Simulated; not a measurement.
**Levels of theory for CsAsF₆ (R-3)**

All numbers come from a plane-wave code. No magnetic order and no zero-point or thermal motion.

Structure: CsAsF₆ (R-3) from a database of computed structures, at its r2SCAN minimum. Cs has 12 F at 3.12–3.26 Å; As has 6 F at 1.74 Å; F has 1 As at 1.74 Å and 2 Cs at 3.12–3.26 Å.

Space group R-3:H (No. 148). a = 7.700 Å, b = 7.700 Å, c = 7.907 Å, α = 90.00°, β = 90.00°, γ = 120.00°
```
atom  site  symmetry       x       y       z
  Cs    3b       -3.  0.0000  0.0000  0.5000
  As    3a       -3.  0.0000  0.0000  0.0000
   F   18f         1  0.7175  0.5374  0.4613
```

Relaxed lattice by functional, symmetry kept:
```
functional  k mesh  a (Å)  c (Å)  volume (Å³/atom)
       PBE   4×4×4  8.065  8.171             19.18
    r2SCAN   4×4×4  7.700  7.907             16.92
```

Band edges at fixed r2SCAN geometry:
```csv
level,k mesh,gap (eV),kind,edges,least direct gap (eV),rough cost
PBE,6×6×6,5.92,indirect,L → Γ,5.95,22 core-seconds
PBE+SOC,6×6×6,5.92,indirect,L → Γ,5.95,2.4 core-minutes
r2SCAN,6×6×6,6.78,indirect,L → Γ,6.81,50 core-seconds
HSE06,4×4×4,8.37,indirect,L → Γ,8.40,7 core-minutes
PBE0,4×4×4,9.14,indirect,L → Γ,9.18,7 core-minutes
```
PBE: smearing of 0.02 eV; the others have fixed occupations.
Wave cutoffs: 420 eV, 500 eV (r2SCAN).
Costs come from shared machines and give only the order; PBE's includes the band path. The runs had 4 threads of Arm Neoverse V1, on a shared host.

HSE06 gives an indirect gap of 8.37 eV, from L to Γ; the least direct gap is 8.40 eV at Γ. Spin-orbit coupling changes the PBE gap by -0.004 eV, to 5.92 eV.

r2SCAN covers 35 % of the step from PBE to HSE06, while HSE06 needs about 8 times r2SCAN's rough cost (on a coarser mesh). For gaps to 0.1 eV, spin-orbit coupling (up to 0.004 eV on PBE's least or direct gap) can be left out. Direct and least gap lie within 0.04 eV at some levels, so the kind of gap isn't settled.

r2SCAN (ground state on 4×4×4): The electronic dielectric tensor ε∞ is 1.99 along x and y, 2.03 along z. Born charges, averaged over directions: Cs +1.34, As +3.92, F -0.88 e.

Only the levels marked +SOC include spin-orbit coupling.
